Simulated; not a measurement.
# ThP (Fm-3m): settings compared

Aim: see how the results for ThP move with the level of theory and the settings. Levels: PBE+U, PBE. Tasks: relaxation of cell and atoms.

Everything below comes from runs of the program. Logs are shortened: lines on timing, memory, paths and dates and some standing lists are left out, and cuts for length are marked.

### 1 The structure

The structure is cubic, space group Fm-3m (No. 225). Conventional cell: a = 5.824 Å, b = 5.824 Å, c = 5.824 Å, α = 90.00°, β = 90.00°, γ = 90.00°. Th (site symmetry m-3m) has 6 P at 2.91 Å as nearest neighbours. P (site symmetry m-3m) has 6 Th at 2.91 Å as nearest neighbours.

### 2 Relaxation of cell and atoms, PBE+U

input.yaml reads:

```yaml
crystal:
  lattice:
    - [0.0, 2.912, 2.912]
    - [2.912, 0.0, 2.912]
    - [2.912, 2.912, 0.0]
  atoms:
    - { symbol: Th, position: [0.5, 0.5, 0.5] }
    - { symbol: P, position: [0.0, 0.0, 0.0] }
hamiltonian:
  xc: pbe
  pseudopotentials: { kind: paw }
  hubbard: { sites: [{ species: Th, l: f, u_eff: 8.0 }] }
kpoints:
  mp_grid: { grid: [8, 8, 8] }
scf:
  occupations: { method: fermi_dirac, width: 0.05 }
output:
  forces: true
  stress: true
  eigenvalues: true
relax:
  f_tol: 0.01
  max_steps: 40
  cell: { stress_tol: 0.05 }
```

Potentials or basis: built-in PAW.

Command:

```bash
> dft run input.yaml --threads 2 --pin off --max-ram 5632MiB --backend cpu --events-out ev --progress --plain --runs-dir out
```

What it wrote:

```text
Warning: RAYON_NUM_THREADS=2 ignored (pool sized by the plan → 2); use --threads N
Th: projections on atomic orbitals take those of the free atom [Xe 4f14 5d10] 5f0 6s2 6p6 6d2 7s2, of charge +0.00 (hamiltonian.pseudopotentials.projection_atoms); the dataset's partial waves leave at most 9.8e-5 of an orbital's norm unspanned inside its sphere
P: projections on atomic orbitals take those of the free atom [Ne] 3s2 3p3, of charge +0.00 (hamiltonian.pseudopotentials.projection_atoms); the dataset's partial waves leave at most 1.0e-7 of an orbital's norm unspanned inside its sphere
Engine: dft, aarch64-unknown-linux-gnu
Pseudopotentials: kind: paw
Pseudopotential: Th, paw, valence charge 12, recommended cutoff 420 eV (normal), Th.paw
Pseudopotential: P, paw, valence charge 5, recommended cutoff 420 eV (normal), P.paw
Functional definition: PBE
  parameter kappa = 0.804
  parameter beta = 0.06672455060314922
  exchange = pbe_x(kappa = kappa, mu = beta*pi^2/3)
  correlation = pbe_c(beta = beta)
Crystal: 2 atoms, lattice volume = 49.386 Å³
Basis set: ecut = 420 eV, 941 PW (Γ), exchange–correlation on 60×60×60 points (8 copies of the dense FFT grid, shifted against one another)
Bands: 13, of which v1, the nominal top of the filled ones, is band 9 counted from 1 (8 counted from 0)
Symmetry: 48 space group operations
Space group: Fm-3m (ITA 225), of the structure as read, at distance tolerance 3.7e-5 Å
k-points: 29 of 512
Non-local potential: Th, projectors of the file, l = 0: 3, l = 1: 2, l = 2: 2, l = 3: 3
Non-local potential: P, projectors of the file, l = 0: 2, l = 1: 2, l = 2: 2
PAW form: soft (Blöchl's): semilocal exchange-correlation on the pseudo side does not see the compensation charge
PAW one-centre angular grid: Th, 590 points (default); XC on 64 Gauss nodes
PAW one-centre angular grid: P, 110 points (default); XC on 64 Gauss nodes
Initial density: superposition of atomic densities (chi_scale 0.1, normalization cell, long waves kept (reshape's long-wave potential 0.00 eV rms))
Initial wavefunctions: pseudopotential atomic-orbital guess
Functional: x = pbe(κ = 0.804, μ = 0.2195149727645171), c = pbe(β = 0.06672455060314922)
SCF iter   1: F=—  HF=-13991.418975 eV  |F-HF|=—  |Δ(HF+E_count)|=         —  Δρ=3.39e-2  dr2=1.03e0  ethr=3.10e-3  ⟨swp⟩=6.0  Hψ=2232  notcnv=0
preconditioner: auto → Kerker (q_TF=auto, 2.284 Å⁻¹)  [metal: Δε(μ)=0.033 eV  Ē_g=13.117 eV  σ=0.050 eV  W_gap=0.16  n_scr=14 (ndim 8)  ℏωp=20.5 eV  f_vac=0.000  D(μ)=1.79/eV (n_scr^D=14)]
SCF iter   2: F=—  HF=-13991.200284 eV  |F-HF|=—  |Δ(HF+E_count)|=   2.19e-1  Δρ=1.96e-2  dr2=2.97e-1  ethr=3.10e-3  ⟨swp⟩=3.1  Hψ=871  notcnv=0  defer=3
SCF iter   3: F=—  HF=-13991.106013 eV  |F-HF|=—  |Δ(HF+E_count)|=   9.43e-2  Δρ=3.50e-3  dr2=5.10e-3  ethr=1.75e-3  ⟨swp⟩=4.1  Hψ=826  notcnv=0  defer=3
SCF iter   4: F=—  HF=-13991.105300 eV  |F-HF|=—  |Δ(HF+E_count)|=   7.14e-4  Δρ=5.03e-4  dr2=8.84e-5  ethr=3.00e-5  ⟨swp⟩=3.6  Hψ=830  notcnv=0  defer=3
SCF iter   5: F=—  HF=-13991.105350 eV  |F-HF|=—  |Δ(HF+E_count)|=   5.09e-5  Δρ=7.93e-5  dr2=2.76e-6  ethr=5.20e-7  ⟨swp⟩=2.3  Hψ=585  notcnv=0  defer=3
SCF iter   6: F=—  HF=-13991.105352 eV  |F-HF|=—  |Δ(HF+E_count)|=   1.05e-6  Δρ=1.69e-5  dr2=1.75e-7  ethr=1.62e-8  ⟨swp⟩=2.7  Hψ=636  notcnv=0  defer=3
SCF iter   7: F=-13991.105352 eV  HF=-13991.105352 eV  |F-HF|=7.28e-10  |Δ(HF+E_count)|=   6.98e-8  Δρ=4.45e-6  dr2=1.38e-8  ethr=5.88e-10  ⟨swp⟩=8.2  Hψ=2281  notcnv=0
SCF 1 converged in 7 iterations: F = -13991.105352 eV  dr2 = 1.38e-8
[... 46 lines left out ...]
SCF iter   5: F=-13991.163551 eV  HF=-13991.163551 eV  |F-HF|=0.00e0  |Δ(HF+E_count)|=  1.09e-11  Δρ=7.27e-8  dr2=1.83e-12  ethr=1.00e-12  ⟨swp⟩=8.3  Hψ=2094  notcnv=0
SCF 5 converged in 5 iterations: F = -13991.163551 eV  dr2 = 1.83e-12
relax step   5: F+E_penalty+E_count = -13991.16355101 eV  Δ(F+E_penalty+E_count) = -3.855e-4 eV  max|allowed force component| = 5.506e-30 eV/Å  Δτ_max = 0.0000 Å  P = -0.028 GPa  Ω = 52.302 Å³  stress off target by 2.80e-2 GPa  SCF on the basis re-selected at this cell (its energy is not comparable with the rows above)  (5 SCF iters)
basis re-selected at this cell: Δ(F+E_penalty+E_count) = -3.855e-4 eV, ΔP = +0.014 GPa vs the last step (what re-selecting the basis moved, of the pressure what is left beyond the Pulay correction that the steps carried, after the strain that the cell walked since its last selection, with what the two solves' SCF thresholds leave and, on support functions, any second-order correction that the steps lacked; it is no measure of the basis error at this ecutwfc). This SCF's stress stands 2.80e-2 GPa from its target on what of the cell is left free (relax.cell.stress_tol is 5.00e-2 GPa) and its largest allowed force component is 5.51e-30 eV/Å (relax.f_tol is 1.00e-2 eV/Å): within both
SCF converged after 5 iterations
Free energy (F): -13991.163551 eV
Harris-Foulkes:  -13991.163551 eV  (|F-HF|=0.00e0)
Internal energy: -13991.150239 eV  (E = F + TS)
E sigma→0 (E₀):  -13991.156895 eV
Entropy (-TS):   -0.013312 eV (-6.656 meV/atom)
Fermi energy:    12.958023 eV
--- Per-component energies (eV) ---
  E_band       = -15.535800
  E_kinetic    = 292.795362
  E_local      = -406.931578  (includes V_loc(G=0)·N_el)
  E_nonlocal   = 185.711075
  E_hartree    = 101.052427
  E_xc         = -451.877101
  E_vxc        = -240.059333  (∫ρ·V_xc dr)
  E_hubbard    = 0.714470  (on-site DFT+U / exact-exchange correction)
  E_vhub       = 0.703220  (the Hubbard potential's part of the band-sum identity)
  E_paw        = -12614.276554  (= ΣΔE_a)
  E_vpaw       = -49.859404  (= ΣTr[D̂ρ^β])
  E_aug_tail   = 0.000003  (compensation charges beyond the density's cutoff)
  E_ewald      = -1098.338342
  E_smearing   = -0.013312  (= −TS)
  E_closure    = 0.000000  (closes the sum)
  Σ components = -13991.163551   (vs F -13991.163551, Δ=0.00e0)
--- Forces (eV/Å), atoms counted from 1 ---
  atom   1  Th     0.00000000    -0.00000000     0.00000000
  atom   2  P     -0.00000000    -0.00000000     0.00000000
  max |Σ_I F_I| component: 1.00e-29 eV/Å
--- Stress (GPa, compression-positive) ---
       -0.028010      -0.000000      -0.000000
       -0.000000      -0.028010      -0.000000
       -0.000000       0.000000      -0.028010
  P = ⅓ Tr σ = -0.0280 GPa (-0.280 kbar)
--- Band table (eV; the first three rows and the last of 29) ---
  k-point 0: bands = ["-28.0185", "-5.5217", "-5.5217", "-5.5217", "1.5692", "11.5815", "11.5815", "11.5815", "12.4981", "12.4981", "12.4981", "13.5086", "13.5086"]
  k-point 1: bands = ["-28.0142", "-5.6513", "-5.5314", "-5.5314", "1.8404", "10.5384", "10.8407", "10.8407", "12.8367", "12.8367", "12.8508", "14.4708", "14.4708"]
  k-point 2: bands = ["-28.0038", "-5.9387", "-5.5541", "-5.5541", "2.5176", "9.0743", "9.9184", "9.9184", "13.3248", "13.6586", "13.6586", "16.1036", "16.1036"]
  k-point 28: bands = ["-27.9769", "-5.9413", "-5.9413", "-5.8112", "2.6843", "9.1196", "10.1071", "10.1071", "13.9105", "13.9105", "15.7933", "16.6575", "17.0709"]
Occupation matrices written to <dir>
--- Relaxed structure (4 steps of the walk, 3 accepted, 1 SCFs on fresh bases) ---
  F+E_penalty+E_count = -13991.16355101 eV   max|allowed force component| = 5.506e-30 eV/Å   (the final SCF, on the basis selected at the relaxed cell)
  cell:  # Å, volume = 52.3022 Å³
    - [4.585834829372457e-34, 2.9682241819384694, 2.9682241819384694]
    - [2.9682241819384694, 7.133520846287401e-34, 2.9682241819384694]
    - [2.9682241819384694, 2.9682241819384694, 2.5476860164477946e-34]
  atoms:
    - { symbol: Th, position: [0.5, 0.5, 0.5] }
    - { symbol: P, position: [7.891019620272196e-48, -8.165149334127806e-48, -9.37915235263122e-48] }
```

occupation_matrices:

```text
# The occupation matrices of the corrected shells as a run of the program 0.0.0 ended. An entry of
# hamiltonian.hubbard.sites starts from them by `starting_ns: <path of this file>`, where that key's refused
[... 24 lines left out ...]
      - [-1.0842021724855044e-18, 0.0, -5.421010862427522e-20, 0.00971080051668198, -8.131516293641283e-20, 3.3881317890172014e-21, -5.082197683525802e-21]
      - [4.743384504624082e-20, -5.590417451878382e-20, 6.776263578034403e-21, -9.486769009248164e-20, 0.003933258291919517, -2.541098841762901e-20, 1.6940658945086007e-21]
      - [0.0, -0.0046018837610663785, 9.486769009248164e-20, -6.776263578034403e-21, -1.6940658945086007e-20, 0.01565180690594613, 8.131516293641283e-20]
      - [-5.421010862427522e-20, -3.3881317890172014e-20, 0.004601883761066377, -5.082197683525802e-21, 1.6093625997831706e-20, 1.0164395367051604e-19, 0.015651806905946142]
```

It took 6.8 s on 2 threads of Arm Neoverse V1, shared host; peak memory 0.36 GiB.

What came out:

| Quantity | Value |
| --- | --- |
| Free energy | -13991.1636 eV |
| Relaxed volume | 26.15 Å³/atom |
| Relaxed cell | a = 4.198 Å, b = 4.198 Å, c = 4.198 Å, α = 60.00°, β = 60.00°, γ = 60.00° |
| Space group after relaxing (to 0.05 Å) | Fm-3m (No. 225) |
| Energy gained by relaxing | 29.1 meV/atom |
| Ionic steps | 4 |
| Pressure after relaxing | 0.0 GPa |
| Band gap on the k mesh | none (metal or under the smearing width) |

Step by step:
| step | energy change (eV) | largest force (eV/Å) | volume (Å³) |
| --- | --- | --- | --- |
| 1 | 0.0000 | 0.0000 | 49.39 |
| 2 | -0.0567 | 0.0000 | 52.70 |
| 3 | -0.0578 | 0.0000 | 52.30 |
| 4 | -0.0582 | 0.0000 | 52.30 |

Final structure:
```
Th P
1.0
     0.00000    2.96822    2.96822
     2.96822    0.00000    2.96822
     2.96822    2.96822    0.00000
Th P
1 1
Direct
  0.50000 0.50000 0.50000
  0.00000 0.00000 0.00000
```

Eigenvalues of the final occupation matrices:
| site | spin | trace | eigenvalues |
| --- | --- | --- | --- |
| site 1 | 1 | 0.09 | 0.00 0.01 0.01 0.01 0.02 0.02 0.02 |

Caveat: the magnetic or orbital state may not be the lowest; the plane-wave basis is chosen anew once the cell has moved, so the energies of steps on either side of that aren't comparable; spin-orbit coupling is left out, which moves the levels of the heavy elements; U without spin polarisation on a metal has little footing; the U is typed as a test and isn't derived for this compound.

### 3 Relaxation of cell and atoms, PBE

input.yaml: that of step 2 with these lines changed.

```diff
@@ -11,3 +11,2 @@
   pseudopotentials: { kind: paw }
-  hubbard: { sites: [{ species: Th, l: f, u_eff: 8.0 }] }
 kpoints:
```

Potentials or basis: built-in PAW.

Command:

```bash
> dft run input.yaml --threads 2 --pin off --max-ram 5632MiB --backend cpu --events-out ev --progress --plain --runs-dir out
```

Wall time 4.6 s (2 threads of Arm Neoverse V1, shared host); peak memory 0.33 GiB.

It converged, with:

```
Free energy                            : -13992.4962 eV
Relaxed volume                         : 25.13 Å³/atom
Relaxed cell                           : a = 4.142 Å, b = 4.142 Å, c = 4.142 Å, α = 60.00°, β = 60.00°, γ = 60.00°
Space group after relaxing (to 0.05 Å) : Fm-3m (No. 225)
Energy gained by relaxing              : 2.7 meV/atom
Ionic steps                            : 4
Pressure after relaxing                : 0.0 GPa
Band gap on the k mesh                 : none (metal or under the smearing width)
```

The path:
| step | energy change (eV) | largest force (eV/Å) | volume (Å³) |
| --- | --- | --- | --- |
| 1 | 0.0000 | 0.0000 | 49.39 |
| 2 | -0.0053 | 0.0000 | 50.31 |
| 3 | -0.0053 | 0.0000 | 50.25 |
| 4 | -0.0054 | 0.0000 | 50.25 |

Final structure:
```cif
data_structure
_symmetry_space_group_name_H-M 'P 1'
_symmetry_Int_Tables_number 1
_cell_length_a 4.1422
_cell_length_b 4.1422
_cell_length_c 4.1422
_cell_angle_alpha 60.000
_cell_angle_beta 60.000
_cell_angle_gamma 60.000
_cell_volume 50.25
loop_
_atom_site_label
_atom_site_type_symbol
_atom_site_fract_x
_atom_site_fract_y
_atom_site_fract_z
_atom_site_occupancy
Th1 Th 0.50000 0.50000 0.50000 1
P1 P 0.00000 0.00000 0.00000 1
```

Levels at points of the mesh, in eV from the Fermi level:
```tsv
k point	band 5	band 6	band 7	band 8	band 9	band 10	band 11	band 12
(0.00, 0.00, 0.00)	-11.03	-1.66	-1.66	-1.66	0.18	0.18	0.18	1.23
(0.00, 0.00, -0.50)	-8.82	-5.15	-3.41	-3.41	1.01	1.55	1.55	2.29
(0.00, -0.50, -0.50)	-10.47	-1.99	-1.88	-1.57	-1.57	1.93	1.99	2.21
```

Caveat: the plane-wave basis is chosen anew once the cell has moved, so the energies of steps on either side of that aren't comparable; spin-orbit coupling is left out, which moves the levels of the heavy elements. Zero-point motion and thermal expansion aren't in these numbers.
